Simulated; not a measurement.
# C: levels along high-symmetry lines

```
C
1.0
     0.00000    1.78037    1.78037
     1.78037    0.00000    1.78037
     1.78037    1.78037    0.00000
C
2
Direct
  0.00000 0.00000 0.00000
  0.25000 0.25000 0.25000
```

Atom numbers follow the list: C1, C2.

Conventional cell: a = 3.561 Å, b = 3.561 Å, c = 3.561 Å, α = 90.00°, β = 90.00°, γ = 90.00°. C (atom 1) is surrounded by 4 C at 1.54 Å.

The cell is the one relaxed in the Materials Project (mp-66), not relaxed further here; entries there can be hypothetical.

Computed with DFT, r2SCAN, all-electron LAPW, scalar-relativistic.

Numerical set-up: a Γ-centred 14×14×14 k mesh, Fermi–Dirac smearing of 0.03 eV, basis error target 0.5 meV/atom, no spin polarisation.

Points in fractions of the reciprocal vectors of this cell: Γ (0, 0, 0), X (0.5, 0, 0.5), U (0.625, 0.25, 0.625), K (0.375, 0.375, 0.75), L (0.5, 0.5, 0.5), W (0.5, 0.25, 0.75). The path joins them by straight lines in the order Γ–X–U–K–Γ–L–W–X; legs that retrace an earlier one aren't tabulated. Energies are in eV from the top of the valence band.

Task: Metal or insulator at this level of theory?

Result: An insulator or semiconductor: gap 4.36 eV, indirect from Γ to the line Γ–X (0.5, 0, 0.5).

Task: Tabulate bands 3 to 8, counted from the lowest band of the run, along the path.

Result: 
| k (1/Å) | point | band 3 | band 4 | band 5 | band 6 | band 7 | band 8 |
| --- | --- | --- | --- | --- | --- | --- | --- |
| 0.00 | Γ | -22.74 | 0.00 | 0.00 | 0.00 | 5.89 | 5.89 |
| 0.25 |  | -22.54 | -0.75 | -0.75 | -0.50 | 5.73 | 6.82 |
| 0.50 |  | -21.95 | -2.22 | -2.22 | -1.84 | 5.35 | 8.82 |
| 0.76 |  | -20.98 | -3.76 | -3.71 | -3.71 | 4.89 | 11.14 |
| 1.01 |  | -19.63 | -6.06 | -4.97 | -4.97 | 4.52 | 9.60 |
| 1.26 |  | -17.92 | -8.56 | -5.90 | -5.90 | 4.36 | 7.53 |
| 1.51 |  | -15.90 | -11.12 | -6.48 | -6.48 | 4.50 | 6.02 |
| 1.76 | X | -13.60 | -13.60 | -6.67 | -6.67 | 5.03 | 5.03 |
| 1.85 |  | -13.60 | -13.58 | -6.80 | -6.65 | 5.05 | 5.21 |
| 1.94 |  | -13.58 | -13.52 | -7.16 | -6.59 | 5.11 | 5.74 |
| 2.03 |  | -13.55 | -13.40 | -7.68 | -6.49 | 5.21 | 6.55 |
| 2.12 |  | -13.53 | -13.25 | -8.29 | -6.34 | 5.35 | 7.58 |
| 2.21 |  | -13.55 | -13.05 | -8.89 | -6.16 | 5.53 | 8.75 |
| 2.30 |  | -13.66 | -12.80 | -9.41 | -5.94 | 5.75 | 10.03 |
| 2.39 | U | -13.89 | -12.51 | -9.77 | -5.69 | 6.00 | 11.37 |
| 2.54 |  | -14.10 | -12.32 | -9.74 | -5.81 | 6.53 | 12.08 |
| 2.70 |  | -14.29 | -12.21 | -9.39 | -6.31 | 7.73 | 12.63 |
| 2.85 |  | -14.39 | -12.18 | -8.96 | -6.84 | 9.27 | 11.44 |
| 3.01 |  | -14.39 | -12.18 | -8.96 | -6.84 | 9.27 | 11.44 |
| 3.16 |  | -14.29 | -12.21 | -9.39 | -6.31 | 7.73 | 12.63 |
| 3.31 |  | -14.10 | -12.32 | -9.74 | -5.81 | 6.53 | 12.08 |
| 3.47 | K | -13.89 | -12.51 | -9.77 | -5.69 | 6.00 | 11.37 |
| 3.74 |  | -15.43 | -11.38 | -9.71 | -4.74 | 6.94 | 13.28 |
| 4.00 |  | -17.42 | -9.87 | -8.55 | -3.60 | 8.02 | 11.25 |
| 4.27 |  | -19.27 | -8.01 | -6.86 | -2.42 | 8.92 | 9.42 |
| 4.54 |  | -20.76 | -5.84 | -4.86 | -1.36 | 7.91 | 9.07 |
| 4.81 |  | -21.86 | -3.47 | -2.75 | -0.59 | 6.80 | 8.00 |
| 5.07 |  | -22.52 | -1.18 | -0.87 | -0.14 | 6.12 | 6.56 |
| 5.34 | Γ | -22.74 | 0.00 | 0.00 | 0.00 | 5.89 | 5.89 |
| 5.56 |  | -22.59 | -1.00 | -0.26 | -0.26 | 6.23 | 6.23 |
| 5.78 |  | -22.15 | -3.18 | -0.86 | -0.86 | 7.03 | 7.03 |
| 6.00 |  | -21.42 | -5.72 | -1.54 | -1.54 | 7.88 | 7.88 |
| 6.21 |  | -20.41 | -8.29 | -2.15 | -2.15 | 8.51 | 8.51 |
| 6.43 |  | -19.14 | -10.74 | -2.60 | -2.60 | 8.82 | 8.82 |
| 6.65 |  | -17.71 | -12.89 | -2.89 | -2.89 | 8.92 | 8.92 |
| 6.87 | L | -16.77 | -14.08 | -2.98 | -2.98 | 8.93 | 8.93 |
| 7.05 |  | -16.68 | -13.99 | -3.43 | -3.15 | 8.84 | 9.11 |
| 7.23 |  | -16.42 | -13.73 | -4.55 | -3.66 | 8.70 | 9.35 |
| 7.40 |  | -15.98 | -13.31 | -5.98 | -4.47 | 8.70 | 9.71 |
| 7.58 |  | -15.38 | -12.77 | -7.43 | -5.50 | 8.98 | 10.20 |
| 7.76 |  | -14.62 | -12.26 | -8.66 | -6.64 | 9.57 | 10.79 |
| 7.94 |  | -13.74 | -12.18 | -9.19 | -7.78 | 10.40 | 11.37 |
| 8.12 | W | -12.82 | -12.82 | -8.74 | -8.74 | 11.29 | 11.29 |
| 8.24 |  | -12.87 | -12.87 | -8.64 | -8.64 | 10.45 | 10.45 |
| 8.37 |  | -13.01 | -13.01 | -8.35 | -8.35 | 9.13 | 9.13 |
| 8.49 |  | -13.18 | -13.18 | -7.94 | -7.94 | 7.85 | 7.85 |
| 8.62 |  | -13.35 | -13.35 | -7.49 | -7.49 | 6.72 | 6.72 |
| 8.75 |  | -13.49 | -13.49 | -7.08 | -7.08 | 5.82 | 5.82 |
| 8.87 |  | -13.57 | -13.57 | -6.78 | -6.78 | 5.23 | 5.23 |
| 9.00 | X | -13.60 | -13.60 | -6.67 | -6.67 | 5.03 | 5.03 |

The run behind this (2 atoms in its input) took 8.7 s of wall time on one thread (processor not recorded). The command was `dft run input.yaml --threads 1 --pin off --max-ram 2048MiB --backend cpu --events-out ev --progress --plain --runs-dir out`. The program was a development build.
